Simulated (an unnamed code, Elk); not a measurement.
Density of states of SnSb

```
Sn Sb
1.0
     0.00000    3.06500    3.06500
     3.06500    0.00000    3.06500
     3.06500    3.06500    0.00000
Sn Sb
1 1
Direct
  0.00000 0.00000 0.00000
  0.50000 0.50000 0.50000
```

The conventional cell has a = 6.130 Å, b = 6.130 Å, c = 6.130 Å, α = 90.00°, β = 90.00°, γ = 90.00°. Around Sn (atom 1) lie 6 Sb at 3.06 Å. Sb (atom 2) is surrounded by 6 Sn at 3.06 Å.

The cell is COD entry 9008724, as deposited and not checked against the literature; nothing was relaxed.

Spin–orbit coupling is left out, though it moves levels of the heavy atoms by tenths of an eV or more.

Level of theory: Elk 11.2.3 with local patches, DFT, TB-mBJ exchange potential with LDA correlation, all-electron APW+lo, Dirac cores, scalar-relativistic bands.

The runs use a Γ-centred 8×8×8 k mesh, Fermi–Dirac smearing of 0.0816 eV, R·Kmax = 8 on the mean sphere radius, lmax = 10, no spin polarisation; the unnamed code's LAPW agrees with Elk's plain run of this crystal in finding no gap (where the two part, Elk's levels and gaps are left out).

States per eV and cell, averaged over 0.4 eV, from -5.9 to 3.9 eV, with energies (bin centres) from the Fermi level; empty bins are left out. The partial columns, the largest 3 alone, are parts inside the muffin-tin spheres by angular momentum, or the part between the spheres (interstitial), summed over atoms of an element.

| E (eV) | total | interstitial | Sb p | Sn p |
| --- | --- | --- | --- | --- |
| -5.8 | 0.56 | 0.17 | 0.04 | 0.01 |
| -5.4 | 0.35 | 0.10 | 0.03 | 0.01 |
| -5.0 | 0.23 | 0.07 | 0.02 | 0.01 |
| -4.7 | 0.33 | 0.14 | 0.06 | 0.04 |
| -4.3 | 0.59 | 0.30 | 0.13 | 0.08 |
| -3.9 | 0.71 | 0.37 | 0.17 | 0.11 |
| -3.5 | 0.79 | 0.41 | 0.19 | 0.12 |
| -3.1 | 1.09 | 0.56 | 0.29 | 0.18 |
| -2.7 | 1.36 | 0.69 | 0.38 | 0.23 |
| -2.3 | 1.35 | 0.67 | 0.39 | 0.22 |
| -2.0 | 1.37 | 0.66 | 0.41 | 0.22 |
| -1.6 | 1.38 | 0.64 | 0.43 | 0.21 |
| -1.2 | 1.34 | 0.60 | 0.44 | 0.19 |
| -0.8 | 1.35 | 0.59 | 0.46 | 0.17 |
| -0.4 | 1.05 | 0.45 | 0.34 | 0.13 |
| 0.0 | 1.14 | 0.49 | 0.30 | 0.16 |
| 0.4 | 1.26 | 0.54 | 0.30 | 0.19 |
| 0.7 | 0.65 | 0.27 | 0.13 | 0.12 |
| 1.1 | 0.18 | 0.07 | 0.03 | 0.04 |
| 1.5 | 0.19 | 0.09 | 0.02 | 0.06 |
| 1.9 | 0.82 | 0.37 | 0.11 | 0.24 |
| 2.3 | 1.41 | 0.62 | 0.19 | 0.39 |
| 2.7 | 1.39 | 0.63 | 0.19 | 0.36 |
| 3.1 | 1.27 | 0.63 | 0.17 | 0.26 |
| 3.4 | 1.48 | 0.82 | 0.19 | 0.23 |
| 3.8 | 1.19 | 0.60 | 0.20 | 0.21 |

**Question.** Which of the resolved shells contributes most within 0.3 eV of the Fermi level?

**Answer.** Sb p, with 26 % of all states there; Sn p follows with 14 %.

Wall time of the runs with 2 atoms in the input: unnamed code, 20 s on one thread (processor not recorded). The times give a sense of scale. Some hosts were shared, so the times are rough. The unnamed code was a development build.
